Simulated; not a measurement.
NaFeO2:

```
Fe Na O
1.0
     1.50900    0.87122    5.33705
    -1.50900    0.87122    5.33705
     0.00000   -1.74245    5.33705
Fe Na O
1 1 2
Direct
  0.50000 0.50000 0.50000
  0.00000 0.00000 0.00000
  0.23486 0.23486 0.23486
  0.76514 0.76514 0.76514
```

The cell is a database's computed one.

A run of the program on this cell left the log below. Logs are shortened: lines on timing, memory, paths and dates and some standing lists are left out, and cuts for length are marked.

```text
Warning: RAYON_NUM_THREADS=4 ignored (pool sized by the plan → 4); use --threads N
LAPW: plane waves up to 9.680 Å⁻¹, error target 2.0e-3 eV per atom; small_component_spin mean_spin; O in spheres of 0.931 Å, 8 of its electrons in bands, Dirac shells []; Na in spheres of 1.125 Å, 9 of its electrons in bands, Dirac shells []; Fe in spheres of 1.125 Å, 16 of its electrons in bands, Dirac shells [] (how accurate: hamiltonian.pseudopotentials.lapw.basis_error, Limitations)
Engine: dft, x86_64-unknown-linux-gnu
Pseudopotentials: kind: all_electron
Pseudopotential: Fe, LAPW, valence charge 16, lapw/all_electron/scalar/gaussian/Fe, Koelling and Harmon's equation, gaussian nucleus
Pseudopotential: Na, LAPW, valence charge 9, lapw/all_electron/scalar/gaussian/Na, Koelling and Harmon's equation, gaussian nucleus
Pseudopotential: O, LAPW, valence charge 8, lapw/all_electron/scalar/gaussian/O, Koelling and Harmon's equation, gaussian nucleus
Functional definition: PBEsol
  exchange = pbesol_x
  correlation = pbesol_c
Crystal: 4 atoms, lattice volume = 42.099 Å³
Basis set: ecut = 357.0080751675207 eV, 647 PW (Γ), FFT grids on a1−a3, a2−a3, a3, exchange–correlation at level 2
Bands: 27, of which v1, the nominal top of the filled ones, is band 21 counted from 1 (20 counted from 0)
Symmetry: 12 space group operations
Space group: R-3m (ITA 166), of the structure as read, at distance tolerance 3.5e-5 Å
Magnetic group: BNS 166.97 (UNI 1327), of the structure as read, at distance tolerance 3.5e-5 Å
k-points: 116 of 1000
Non-local potential: Fe, projectors of the file, none
Non-local potential: Na, projectors of the file, none
Non-local potential: O, projectors of the file, none
Initial density: superposition of atomic densities (chi_scale 0.1, normalization cell, long waves kept (reshape's long-wave potential 0.16 eV rms))
Starting moments: Σ|m| = 3 μB on 1 of 4 sites
[... 25 lines left out ...]
SCF 1 converged in 15 iterations: F = -43095.961245 eV  dr2 = 1.21e-8
SCF converged after 15 iterations
Magnetization: 4.7905 μB (22.8952 up, 18.1048 down)
Absolute magnetization: 4.7944 μB (∫|ρ↑−ρ↓|)
Spin contamination: 0.0130 ħ² per cell (⟨S²⟩ above its minimum at these occupations)
Per-site moments (μB) at R_I (Å): [(3.917811754558185, 1.1251036220315553), (0.01159104965929103, 1.1251036220315553), (0.3451833634126338, 0.9311811510444846), (0.3451833634126338, 0.9311811510444846)]
Free energy (F): -43095.961245 eV
Harris-Foulkes:  -43095.961245 eV  (|F-HF|=2.64e-8)
Internal energy: -43095.943105 eV  (E = F + TS)
E sigma→0 (E₀):  -43095.952175 eV
Entropy (-TS):   -0.018140 eV (-4.535 meV/atom)
Fermi energy:    9.400310 eV
--- Per-component energies (eV) ---
  E_band       = -2497.976820
  E_kinetic    = 43561.175111
  E_xc         = -2323.289673
  E_electrostatic = -84333.828542  (all electrons and nuclei)
  E_smearing   = -0.018140  (= −TS)
  E_closure    = 0.000000  (closes the sum)
  E_atoms      = -43068.882182  (free atoms, spherical and without spin; not in F)
  Σ components = -43095.961245   (vs F -43095.961245, Δ=0.00e0)
  Basis errors (estimates in eV, not in F): energy 6.6e-4 per atom: plane waves 5.7e-4 (3.2e-4 summed), levels above the bands 1.7e-100, relativity 5.7e-8, radial functions 8.4e-5, core shells 8.9e-8; eigenvalues (radial functions only) 1.9e-5; not estimated: angular momenta, meshes, grids; target (lapw.basis_error) 2.0e-3; muffin-tin radii O 0.931 Å, Na 1.125 Å, Fe 1.125 Å
--- Forces (eV/Å), atoms counted from 1 ---
  atom   1  Fe     0.00000000    -0.00000000    -0.00000000
  atom   2  Na     0.00000000    -0.00000000    -0.00000000
  atom   3  O      0.00000000     0.00000000    -0.09835188
  atom   4  O      0.00000000    -0.00000000     0.09835188
  max |Σ_I F_I| component: 5.78e-19 eV/Å
--- Stress (GPa, compression-positive) ---
       -1.146881       0.000000      -0.000000
        0.000000      -1.146881      -0.000000
        0.000000      -0.000000       0.170186
  P = ⅓ Tr σ = -0.7079 GPa (-7.079 kbar)
--- Band table (eV; the first three rows and the last of 232) ---
  k-point 0 ↑: bands = ["-494.3780", "-494.3780", "-80.9371", "-47.0536", "-47.0536", "-47.0434", "-40.8923", "-13.0790", "-12.9113", "-12.9113", "-9.6856", "-8.2704", "2.6108", "3.5391", "3.5391", "5.4507", "5.4507", "6.6344", "7.0977", "7.2912", "7.2912", "9.4514", "9.4514", "12.3189", "16.0485", "18.3431", "24.7428"]
  k-point 1 ↑: bands = ["-494.3780", "-494.3780", "-80.9367", "-47.0579", "-47.0547", "-47.0427", "-40.8901", "-13.0678", "-12.9400", "-12.9162", "-9.5852", "-8.2768", "2.7533", "3.4815", "3.6035", "5.2834", "5.3510", "6.4405", "7.1067", "7.2156", "7.3209", "9.1537", "9.3988", "12.8326", "16.4851", "18.4272", "23.6998"]
  k-point 2 ↑: bands = ["-494.3780", "-494.3780", "-80.9357", "-47.0690", "-47.0574", "-47.0411", "-40.8842", "-13.0391", "-13.0111", "-12.9290", "-9.3179", "-8.2905", "3.0881", "3.4280", "3.7583", "4.6498", "5.1768", "6.1260", "6.9921", "7.2197", "7.2840", "8.5985", "9.3103", "14.0070", "17.3882", "18.6943", "22.0066"]
  k-point 115 ↓: bands = ["-494.0877", "-494.0877", "-76.3297", "-42.5689", "-42.5382", "-42.5382", "-40.8842", "-13.0755", "-12.9025", "-12.9025", "-8.8528", "-7.9325", "4.4287", "5.5461", "5.5461", "6.3870", "7.8386", "7.8386", "9.5015", "9.5015", "10.1871", "12.0774", "12.0774", "15.0175", "15.2675", "18.4929", "24.3223"]
```

Problem. Write the input and the command behind it.

Solution. Density of states with PBEsol, collinear spin, ferromagnetic start. The files as run (others can give the same):

input.yaml
```yaml
crystal:
  lattice:
    - [1.5090029946, 0.8712232851, 5.337054717]
    - [-1.5090029946, 0.8712232851, 5.337054717]
    - [0.0, -1.7424465703, 5.337054717]
  atoms:
    - { symbol: Fe, position: [0.5, 0.5, 0.5], spin: 3.0 }
    - { symbol: Na, position: [0.0, 0.0, 0.0] }
    - { symbol: O, position: [0.23486116, 0.23486116, 0.23486116] }
    - { symbol: O, position: [0.76513884, 0.76513884, 0.76513884] }
kpoints:
  mp_grid: { grid: [10, 10, 10] }
scf:
  occupations: { method: fermi_dirac, width: 0.05 }
hamiltonian:
  xc: pbesol
  pseudopotentials: { kind: all_electron, lapw: { basis_error: 0.002 } }
magnetization:
  spin_polarized: true
output:
  forces: true
  stress: true
  eigenvalues: true
  dos: { projected: false, de: 0.1, e_range: [-20, 6] }
```

Potentials or basis: all-electron LAPW, scalar-relativistic.
The run is started by
```bash
$ dft run input.yaml --threads 4 --pin off --max-ram 12288MiB --backend cpu --events-out ev --progress --plain --runs-dir out
```

Caveat: a cell with one magnetic atom can't hold antiferromagnetic order, which such compounds often take; semilocal functionals often make such compounds metallic where correlation or magnetic order opens a gap, which also shifts bond lengths; the density of states is complete only up to the lowest level of the last band computed.

A run of the calculation behind this (4 atoms in its input) took 98 s of wall time on 4 threads of Intel Xeon at 2.5 GHz (Skylake/Cascade Lake), with a peak memory of 1 GiB. The host was shared, so the time is rough. The program was a development build.
